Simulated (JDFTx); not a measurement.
HgS, 2 atoms in the cell. The structure is cubic, space group Fm-3m (No. 225). Conventional cell: a = 5.582 Å, b = 5.582 Å, c = 5.582 Å, α = 90.00°, β = 90.00°, γ = 90.00°. Hg (site symmetry m-3m) has 6 S at 2.79 Å as nearest neighbours. S (site symmetry m-3m) is surrounded by 6 Hg at 2.79 Å. Measurements of this composition are mostly on another form, of space group No. 152.

- Program: JDFTx 1.7.0 (patched build)
- Task: band structure
- Functional: PBE
- Potentials or basis: PseudoDojo-FR-PBE-0.4-standard
- Cutoff: 898 eV
- Density cutoff: 7184 eV
- k mesh: 8 × 8 × 8
- Occupations: fermi-dirac, width 0.05 eV
- Spin: spin-orbit coupling, no magnetisation
- Band ratio of the Davidson solver: 1.3
- Bands: 40
- Density cutoff over wavefunction cutoff: 8
- Max SCF steps: 30
- SCF threshold on the energy: 1e-06 Ha
- Solver of the electrons: minimize
- Further solve for the empty bands: no
- Start: density of an earlier self-consistent run, held fixed
- Path: G-X-W-K-G-L-U-W-L-K-U-X

Potentials or basis: PseudoDojo-FR-PBE-0.4-standard.

Launch:

```console
$ jdftx -c 1 -i bands.in -o bands.out
```

Hardware: 1 thread of AMD EPYC 9R45 96-Core Processor (Zen 5) (shared host).

Problem. Estimate the wall time of this run.

Solution. Wall time 43 s on 1 thread of AMD EPYC 9R45 96-Core Processor (Zen 5) (shared host), peak memory 0.26 GiB. Counts: scf iterations 0, bands 40, plane waves 2654.
